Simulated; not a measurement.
# TiAu (P-6m2): further runs

One crystal, TiAu, is run at these levels: PBEsol; tasks: relaxation of cell and atoms.

Program: an electronic-structure code. These are calculated values, not measurements. Logs are shortened: lines on timing, memory, paths and dates and some standing lists are left out, and cuts for length are marked.

### Step 1. The structure

The structure is hexagonal, space group P-6m2 (No. 187). Conventional cell: a = 2.986 Å, b = 2.986 Å, c = 4.554 Å, α = 90.00°, β = 90.00°, γ = 120.00°. Au (site symmetry -6m2) has 6 Ti at 2.86 Å and 6 Au at 2.99 Å as nearest neighbours. Ti (site symmetry -6m2) has 6 Au at 2.86 Å and 6 Ti at 2.99 Å as nearest neighbours.

Measurements of this composition are mostly on another form, of space group No. 51.

### Step 2. Relaxation of cell and atoms, PBEsol, target pressure 10 GPa, at which the enthalpy is minimised

Input file input.yaml:

```yaml
crystal:
  lattice:
    - [2.9864759274, 0.0, 0.0]
    - [-1.4932379637, 2.5863640209, 0.0]
    - [0.0, 0.0, 4.554018]
  atoms:
    - { symbol: Au, position: [0.3333333333, 0.6666666667, 0.5] }
    - { symbol: Ti, position: [0.0, 0.0, 0.0] }
hamiltonian:
  xc: pbesol
  pseudopotentials: { kind: paw }
kpoints:
  mp_grid: { grid: [10, 10, 6] }
scf:
  occupations: { method: fermi_dirac, width: 0.05 }
output:
  forces: true
  stress: true
  eigenvalues: true
relax:
  f_tol: 0.01
  max_steps: 40
  cell: { stress_tol: 0.05, p_target: 10.0 }
```

Potentials or basis: built-in PAW.

Run with:

```console
$ dft run input.yaml --threads 2 --pin off --max-ram 5632MiB --backend cpu --events-out ev --progress --plain --runs-dir out
```

Log:

```text
Warning: RAYON_NUM_THREADS=2 ignored (pool sized by the plan → 2); use --threads N
Engine: dft, x86_64-unknown-linux-gnu
Pseudopotentials: kind: paw
Pseudopotential: Au, paw, valence charge 19, recommended cutoff 420 eV (normal), Au.paw
Pseudopotential: Ti, paw, valence charge 12, recommended cutoff 420 eV (normal), Ti.paw
Functional definition: PBEsol
  exchange = pbesol_x
  correlation = pbesol_c
Crystal: 2 atoms, lattice volume = 35.176 Å³
Basis set: ecut = 420 eV, 675 PW (Γ), exchange–correlation on 40×40×64 points (8 copies of the dense FFT grid, shifted against one another)
Bands: 20, of which v1, the nominal top of the filled ones, is band 16 counted from 1 (15 counted from 0)
Symmetry: 12 space group operations
Space group: P-6m2 (ITA 187), of the structure as read, at distance tolerance 3.3e-5 Å
k-points: 56 of 600 (time reversal used)
Non-local potential: Au, projectors of the file, l = 0: 3, l = 1: 2, l = 2: 2, l = 3: 1
Non-local potential: Ti, projectors of the file, l = 0: 3, l = 1: 2, l = 2: 3, l = 3: 1
PAW form: soft (Blöchl's): semilocal exchange-correlation on the pseudo side does not see the compensation charge
PAW frozen core: Au, regenerated for the run's functional, and the local potential with it (the file was generated under x = pbe(κ = 0.804, μ = 0.2195149727645171), c = pbe(β = 0.06672455060314922))
PAW frozen core: Ti, regenerated for the run's functional, and the local potential with it (the file was generated under x = pbe(κ = 0.804, μ = 0.2195149727645171), c = pbe(β = 0.06672455060314922))
PAW one-centre angular grid: Au, 590 points (default); XC on 64 Gauss nodes
PAW one-centre angular grid: Ti, 590 points (default); XC on 64 Gauss nodes
Initial density: superposition of atomic densities (neutral atoms: chi_scale 0, normalization atom), corrected by the library's trained network
Initial wavefunctions: pseudopotential atomic-orbital guess
Functional: x = pbesol(κ = 0.804, μ = 0.12345679012345678), c = pbesol(β = 0.046)
SCF iter   1: F=—  HF=-15481.322834 eV  |F-HF|=—  |Δ(HF+E_count)|=         —  Δρ=9.72e-3  dr2=4.27e-2  ethr=1.77e-3  ⟨swp⟩=4.1  Hψ=4285  notcnv=0
preconditioner: auto → none  [metal: Δε(μ)=0.009 eV  Ē_g=5.976 eV  σ=0.050 eV  W_gap=0.04  n_scr=8 (ndim 8)  ℏωp=24.2 eV  f_vac=0.000  D(μ)=3.33/eV (n_scr^D=36)  sad-step TF]
SCF iter   2: F=—  HF=-15481.321016 eV  |F-HF|=—  |Δ(HF+E_count)|=   1.82e-3  Δρ=6.68e-3  dr2=2.80e-2  ethr=1.38e-4  ⟨swp⟩=1.9  Hψ=1668  notcnv=0
SCF iter   3: F=—  HF=-15481.317153 eV  |F-HF|=—  |Δ(HF+E_count)|=   3.86e-3  Δρ=1.43e-3  dr2=6.38e-4  ethr=9.04e-5  ⟨swp⟩=2.0  Hψ=1434  notcnv=0
SCF iter   4: F=—  HF=-15481.317014 eV  |F-HF|=—  |Δ(HF+E_count)|=   1.39e-4  Δρ=4.64e-4  dr2=7.86e-5  ethr=2.06e-6  ⟨swp⟩=2.6  Hψ=2098  notcnv=0
SCF iter   5: F=—  HF=-15481.316985 eV  |F-HF|=—  |Δ(HF+E_count)|=   2.86e-5  Δρ=1.26e-4  dr2=4.39e-6  ethr=2.54e-7  ⟨swp⟩=2.2  Hψ=1400  notcnv=0
SCF iter   6: F=-15481.316984 eV  HF=-15481.316984 eV  |F-HF|=4.44e-8  |Δ(HF+E_count)|=   9.58e-7  Δρ=1.77e-5  dr2=7.54e-8  ethr=3.23e-10  ⟨swp⟩=3.5  Hψ=4587  notcnv=0
SCF 1 converged in 6 iterations: F = -15481.316984 eV  dr2 = 7.54e-8
relax step   1: F+E_penalty+E_count = -15481.31698433 eV  Δ(F+E_penalty+E_count) = +0.000e0 eV  max|allowed force component| = 1.388e-17 eV/Å  Δτ_max = 0.0000 Å  P = -7.264 GPa  Ω = 35.176 Å³  (6 SCF iters, dr2 threshold 1.00e-7 eV, accepted)
Crystal: 2 atoms, lattice volume = 30.427 Å³
Basis set: ecut = 420 eV, 591 PW (Γ), exchange–correlation on 40×40×64 points (8 copies of the dense FFT grid, shifted against one another)
Initial density: handed on by an earlier stage of this run
Initial wavefunctions: those handed on with the density
SCF iter   1: F=—  HF=-15481.662804 eV  |F-HF|=—  |Δ(HF+E_count)|=         —  Δρ=6.72e-2  dr2=3.53e0  ethr=3.10e-3  ⟨swp⟩=4.4  Hψ=4311  notcnv=0
preconditioner: auto → none  [metal: Δε(μ)=0.010 eV  Ē_g=6.078 eV  σ=0.050 eV  W_gap=0.05  n_scr=8 (ndim 8)  ℏωp=26.1 eV  f_vac=0.000  D(μ)=3.56/eV (n_scr^D=42)]
SCF iter   2: F=—  HF=-15481.330468 eV  |F-HF|=—  |Δ(HF+E_count)|=   3.32e-1  Δρ=3.14e-2  dr2=6.44e-1  ethr=3.10e-3  ⟨swp⟩=2.0  Hψ=1743  notcnv=0
SCF iter   3: F=—  HF=-15481.242395 eV  |F-HF|=—  |Δ(HF+E_count)|=   8.81e-2  Δρ=9.23e-3  dr2=6.72e-2  ethr=2.08e-3  ⟨swp⟩=2.0  Hψ=1461  notcnv=0
SCF iter   4: F=—  HF=-15481.232881 eV  |F-HF|=—  |Δ(HF+E_count)|=   9.51e-3  Δρ=1.88e-3  dr2=1.40e-3  ethr=2.17e-4  ⟨swp⟩=1.4  Hψ=1565  notcnv=0
SCF iter   5: F=—  HF=-15481.232741 eV  |F-HF|=—  |Δ(HF+E_count)|=   1.40e-4  Δρ=6.41e-4  dr2=2.00e-4  ethr=4.51e-6  ⟨swp⟩=2.0  Hψ=1552  notcnv=0
SCF iter   6: F=—  HF=-15481.232711 eV  |F-HF|=—  |Δ(HF+E_count)|=   3.00e-5  Δρ=2.60e-4  dr2=4.51e-5  ethr=6.46e-7  ⟨swp⟩=1.0  Hψ=1120  notcnv=0
SCF iter   7: F=—  HF=-15481.232689 eV  |F-HF|=—  |Δ(HF+E_count)|=   2.18e-5  Δρ=4.35e-5  dr2=1.14e-6  ethr=1.45e-7  ⟨swp⟩=1.3  Hψ=1189  notcnv=0
SCF iter   8: F=-15481.232689 eV  HF=-15481.232689 eV  |F-HF|=7.32e-9  |Δ(HF+E_count)|=   4.62e-8  Δρ=4.88e-6  dr2=8.75e-9  ethr=6.45e-10  ⟨swp⟩=5.0  Hψ=3804  notcnv=0
SCF 2 converged in 8 iterations: F = -15481.232689 eV  dr2 = 8.75e-9
[... 44 lines left out ...]
SCF iter   2: F=—  HF=-15481.312089 eV  |F-HF|=—  |Δ(HF+E_count)|=   4.76e-4  Δρ=8.22e-4  dr2=2.41e-4  ethr=8.99e-6  ⟨swp⟩=1.1  Hψ=1127  notcnv=0
SCF iter   3: F=—  HF=-15481.312055 eV  |F-HF|=—  |Δ(HF+E_count)|=   3.32e-5  Δρ=1.72e-4  dr2=7.99e-6  ethr=7.76e-7  ⟨swp⟩=1.9  Hψ=1212  notcnv=0
SCF iter   4: F=—  HF=-15481.312026 eV  |F-HF|=—  |Δ(HF+E_count)|=   2.95e-5  Δρ=3.44e-5  dr2=2.16e-7  ethr=2.58e-8  ⟨swp⟩=2.3  Hψ=1454  notcnv=0
iter 5 did not close the SCF: its close was put off for the readings that it lacked (scf_convergence_deferred on its scf_iter line)
SCF iter   5: F=-15481.312026 eV  HF=-15481.312026 eV  |F-HF|=1.01e-8  |Δ(HF+E_count)|=   9.63e-9  Δρ=7.80e-6  dr2=1.43e-8  ethr=6.96e-10  ⟨swp⟩=2.2  Hψ=1731  notcnv=0
SCF iter   6: F=-15481.312026 eV  HF=-15481.312026 eV  |F-HF|=1.64e-11  |Δ(HF+E_count)|=   2.85e-9  Δρ=1.10e-6  dr2=1.12e-10  ethr=4.60e-11  ⟨swp⟩=1.9  Hψ=3784  notcnv=0
SCF 6 converged in 6 iterations: F = -15481.312026 eV  dr2 = 1.12e-10
relax step   6: F+E_penalty+E_count = -15481.31202594 eV  Δ(F+E_penalty+E_count) = -1.031e-2 eV  max|allowed force component| = 3.238e-17 eV/Å  Δτ_max = 0.0000 Å  P = +10.039 GPa  Ω = 31.073 Å³  energy of the carried Pulay correction = +7.324e-4 eV  (6 SCF iters, dr2 threshold 2.00e-7 eV, accepted)
Crystal: 2 atoms, lattice volume = 31.082 Å³
iter 1 solved again at ethr=7.17e-8 eV; its pass at ethr=3.10e-3 eV (dr2=2.22e-5 eV) is discarded
SCF iter   1: F=—  HF=-15481.312644 eV  |F-HF|=—  |Δ(HF+E_count)|=         —  Δρ=1.77e-4  dr2=1.86e-5  ethr=7.17e-8  ⟨swp⟩=2.0  Hψ=5517  notcnv=0
preconditioner: auto → none  [metal: Δε(μ)=0.082 eV  Ē_g=6.724 eV  σ=0.050 eV  W_gap=0.37  n_scr=8 (ndim 8)  ℏωp=25.8 eV  f_vac=0.000  D(μ)=2.71/eV (n_scr^D=34)]
SCF iter   2: F=—  HF=-15481.312619 eV  |F-HF|=—  |Δ(HF+E_count)|=   2.49e-5  Δρ=6.67e-5  dr2=1.46e-6  ethr=6.00e-8  ⟨swp⟩=1.2  Hψ=1129  notcnv=0
SCF iter   3: F=—  HF=-15481.312619 eV  |F-HF|=—  |Δ(HF+E_count)|=   2.32e-7  Δρ=1.54e-5  dr2=7.84e-8  ethr=4.70e-9  ⟨swp⟩=2.0  Hψ=1215  notcnv=0
iter 4 did not close the SCF: its close was put off for the readings that it lacked (scf_convergence_deferred on its scf_iter line)
SCF iter   4: F=-15481.312619 eV  HF=-15481.312619 eV  |F-HF|=9.66e-10  |Δ(HF+E_count)|=   9.32e-9  Δρ=3.29e-6  dr2=2.26e-9  ethr=2.53e-10  ⟨swp⟩=2.2  Hψ=1553  notcnv=0
iter 5 did not close the SCF: its close was put off for the readings that it lacked (scf_convergence_deferred on its scf_iter line)
SCF iter   5: F=-15481.312619 eV  HF=-15481.312619 eV  |F-HF|=2.00e-11  |Δ(HF+E_count)|=  3.17e-10  Δρ=6.23e-7  dr2=7.97e-11  ethr=7.28e-12  ⟨swp⟩=2.1  Hψ=1904  notcnv=0
SCF iter   6: F=-15481.312619 eV  HF=-15481.312619 eV  |F-HF|=3.64e-12  |Δ(HF+E_count)|=  3.64e-12  Δρ=1.10e-7  dr2=1.38e-12  ethr=1.00e-12  ⟨swp⟩=1.4  Hψ=2544  notcnv=0
SCF 7 converged in 6 iterations: F = -15481.312619 eV  dr2 = 1.38e-12
relax step   7: F+E_penalty+E_count = -15481.31261903 eV  Δ(F+E_penalty+E_count) = -5.931e-4 eV  max|allowed force component| = 2.313e-17 eV/Å  Δτ_max = 0.0000 Å  P = +9.999 GPa  Ω = 31.082 Å³  energy of the carried Pulay correction = +7.313e-4 eV  (6 SCF iters, dr2 threshold 2.43e-8 eV, accepted)
Initial wavefunctions: pseudopotential atomic-orbital guess (no wavefunctions were taken with the density)
iter 1 solved again at ethr=1.12e-8 eV; its pass at ethr=3.10e-3 eV (dr2=3.49e-6 eV) is discarded
SCF iter   1: F=—  HF=-15481.311776 eV  |F-HF|=—  |Δ(HF+E_count)|=         —  Δρ=2.30e-4  dr2=2.37e-6  ethr=1.12e-8  ⟨swp⟩=3.0  Hψ=7342  notcnv=0
preconditioner: auto → none  [metal: Δε(μ)=0.082 eV  Ē_g=6.722 eV  σ=0.050 eV  W_gap=0.37  n_scr=8 (ndim 8)  ℏωp=25.8 eV  f_vac=0.000  D(μ)=2.71/eV (n_scr^D=34)]
SCF iter   2: F=—  HF=-15481.311757 eV  |F-HF|=—  |Δ(HF+E_count)|=   1.91e-5  Δρ=1.09e-4  dr2=4.93e-7  ethr=7.64e-9  ⟨swp⟩=3.0  Hψ=1912  notcnv=0
SCF iter   3: F=—  HF=-15481.311757 eV  |F-HF|=—  |Δ(HF+E_count)|=   4.07e-7  Δρ=1.76e-5  dr2=3.24e-8  ethr=1.59e-9  ⟨swp⟩=2.0  Hψ=1804  notcnv=0
SCF iter   4: F=—  HF=-15481.311757 eV  |F-HF|=—  |Δ(HF+E_count)|=   8.13e-9  Δρ=3.58e-6  dr2=8.54e-10  ethr=1.04e-10  ⟨swp⟩=2.3  Hψ=1902  notcnv=0
iter 5 did not close the SCF: its close was put off for the readings that it lacked (scf_convergence_deferred on its scf_iter line)
SCF iter   5: F=-15481.311757 eV  HF=-15481.311757 eV  |F-HF|=0.00e0  |Δ(HF+E_count)|=  9.28e-10  Δρ=1.91e-7  dr2=7.33e-12  ethr=2.75e-12  ⟨swp⟩=2.6  Hψ=2019  notcnv=0
SCF iter   6: F=-15481.311757 eV  HF=-15481.311757 eV  |F-HF|=7.28e-12  |Δ(HF+E_count)|=  7.28e-12  Δρ=2.38e-8  dr2=1.05e-13  ethr=1.00e-12  ⟨swp⟩=4.1  Hψ=4594  notcnv=0
SCF 8 converged in 6 iterations: F = -15481.311757 eV  dr2 = 1.05e-13
relax step   8: F+E_penalty+E_count = -15481.31175706 eV  Δ(F+E_penalty+E_count) = +8.620e-4 eV  max|allowed force component| = 2.313e-17 eV/Å  Δτ_max = 0.0000 Å  P = +10.010 GPa  Ω = 31.082 Å³  stress off target by 1.74e-2 GPa  SCF on the basis re-selected at this cell (its energy is not comparable with the rows above)  (6 SCF iters)
basis re-selected at this cell: Δ(F+E_penalty+E_count) = +8.620e-4 eV, ΔP = +0.011 GPa vs the last step (what re-selecting the basis moved, of the pressure what is left beyond the Pulay correction that the steps carried, after the strain that the cell walked since its last selection, with what the two solves' SCF thresholds leave and, on support functions, any second-order correction that the steps lacked; it is no measure of the basis error at this ecutwfc). This SCF's stress stands 1.74e-2 GPa from its target on what of the cell is left free (relax.cell.stress_tol is 5.00e-2 GPa) and its largest allowed force component is 2.31e-17 eV/Å (relax.f_tol is 1.00e-2 eV/Å): within both
SCF converged after 6 iterations
Free energy (F): -15481.311757 eV
Harris-Foulkes:  -15481.311757 eV  (|F-HF|=7.28e-12)
Internal energy: -15481.289296 eV  (E = F + TS)
E sigma→0 (E₀):  -15481.300527 eV
Entropy (-TS):   -0.022461 eV (-11.230 meV/atom)
Fermi energy:    19.269577 eV
--- Per-component energies (eV) ---
  E_band       = -335.326104
  E_kinetic    = 880.931521
  E_local      = -2533.861196  (includes V_loc(G=0)·N_el)
  E_nonlocal   = 84.913882
  E_hartree    = 1082.598097
  E_xc         = -325.893415
  E_vxc        = -399.615260  (∫ρ·V_xc dr)
  E_paw        = -10587.282057  (= ΣΔE_a)
  E_vpaw       = -532.892749  (= ΣTr[D̂ρ^β])
  E_aug_tail   = 0.001500  (compensation charges beyond the density's cutoff)
  E_ewald      = -4083.146492
  E_core_change = 0.448863  (= ΣΔE_core)
  E_smearing   = -0.022461  (= −TS)
  E_closure    = -0.000000  (closes the sum)
  Σ components = -15481.311757   (vs F -15481.311757, Δ=0.00e0)
--- Forces (eV/Å), atoms counted from 1 ---
  atom   1  Au     0.00000000     0.00000000     0.00000000
  atom   2  Ti     0.00000000     0.00000000     0.00000000
  max |Σ_I F_I| component: 1.20e-16 eV/Å
--- Stress (GPa, compression-positive) ---
       10.007040      -0.000000       0.000000
        0.000000      10.007040       0.000000
        0.000000       0.000000      10.017374
  P = ⅓ Tr σ = 10.0105 GPa (100.105 kbar)
--- Band table (eV; the first three rows and the last of 56) ---
  k-point 0: bands = ["-87.1441", "-38.6016", "-38.3758", "-38.3758", "-37.1387", "-13.6024", "-13.0940", "-13.0940", "9.6100", "12.4715", "14.0120", "14.0120", "15.4820", "15.4820", "17.9876", "18.8271", "20.3009", "20.3009", "22.0774", "22.0774"]
  k-point 1: bands = ["-87.1441", "-38.6042", "-38.3758", "-38.3758", "-37.1355", "-13.6077", "-13.0940", "-13.0940", "9.7716", "12.6018", "13.9997", "13.9997", "15.4754", "15.4754", "17.1041", "18.8903", "20.3529", "20.3529", "22.0825", "22.0825"]
  k-point 2: bands = ["-87.1441", "-38.6093", "-38.3758", "-38.3758", "-37.1292", "-13.6183", "-13.0942", "-13.0942", "10.1205", "13.0596", "13.9767", "13.9767", "15.4594", "15.4594", "15.5025", "18.8459", "20.4739", "20.4739", "22.0745", "22.0745"]
  k-point 55: bands = ["-87.1309", "-38.5705", "-38.5555", "-38.5129", "-37.0000", "-13.6522", "-13.5161", "-13.4790", "13.0993", "13.4631", "13.7562", "14.0676", "14.1567", "18.6685", "18.8995", "19.4126", "19.6985", "21.9109", "23.4655", "25.6844"]
--- Relaxed structure (7 steps of the walk, 7 accepted, 1 SCFs on fresh bases) ---
  F+E_penalty+E_count = -15481.31175706 eV   max|allowed force component| = 2.313e-17 eV/Å   (the final SCF, on the basis selected at the relaxed cell)
  cell:  # Å, volume = 31.0820 Å³
    - [2.810656558051647, 1.497972167488942e-32, 0.0]
    - [-1.4053282790258235, 2.4340999805860575, 0.0]
    - [0.0, 0.0, 4.543203591885999]
  atoms:
    - { symbol: Au, position: [0.33333333333333337, 0.6666666666666667, 0.49999999999999994] }
    - { symbol: Ti, position: [3.0814879110195774e-33, -2.7755575615628907e-17, 0.0] }
```

Wall time 18 s (2 threads of AMD EPYC 7R43 (Zen 3), shared host); peak memory 0.42 GiB.

Results:

```
Free energy                                            : -15481.3118 eV
Relaxed volume                                         : 15.54 Å³/atom
Relaxed cell                                           : a = 2.811 Å, b = 2.811 Å, c = 4.543 Å, α = 90.00°, β = 90.00°, γ = 120.00°
Space group after relaxing (to 0.05 Å)                 : P-6m2 (No. 187)
Energy change on relaxing (the enthalpy is what falls) : +2.6 meV/atom
Ionic steps                                            : 8
Pressure after relaxing                                : 10.0 GPa
Band gap on the k mesh                                 : none (metal or under the smearing width)
```

Step by step:
```csv
step,energy change (eV),largest force (eV/Å),volume (Å³)
1,0.0000,0.0000,35.18
2,0.0843,0.0000,30.43
3,-0.0053,0.0000,31.42
4,-0.0045,0.0000,31.27
5,0.0153,0.0000,30.95
6,0.0050,0.0000,31.07
7,0.0044,0.0000,31.08
8,0.0052,0.0000,31.08
```

Final structure:
```
Au Ti
1.0
     2.81066    0.00000    0.00000
    -1.40533    2.43410    0.00000
     0.00000    0.00000    4.54320
Au Ti
1 1
Cartesian
  0.0000 1.6227 2.2716
  0.0000 0.0000 0.0000
```

Levels at points of the mesh, in eV from the Fermi level:
```tsv
k point	band 11	band 12	band 13	band 14	band 15	band 16	band 17	band 18	band 19	band 20
(0.00, 0.00, 0.00)	-5.26	-5.26	-3.79	-3.79	-1.28	-0.44	1.03	1.03	2.81	2.81
(0.00, 0.00, -0.50)	-5.30	-5.30	-5.08	-3.82	-3.82	-0.46	1.27	1.27	2.79	2.79
(0.00, -0.50, 0.00)	-5.38	-4.50	-2.40	-2.35	-0.93	-0.57	1.44	2.72	3.98	4.88
(0.00, -0.50, -0.50)	-5.34	-4.26	-2.35	-1.78	-1.27	0.92	1.08	1.83	3.22	3.98
```

Caveat: the plane-wave basis is chosen anew once the cell has moved, so the energies of steps on either side of that aren't comparable; the PAW data sets come from PBE, with cores solved anew for the run's functional, which leaves a small shift of forces and pressure. The run has no spin-orbit coupling, so splittings on Au are missing.

[end of part 1 of 2]
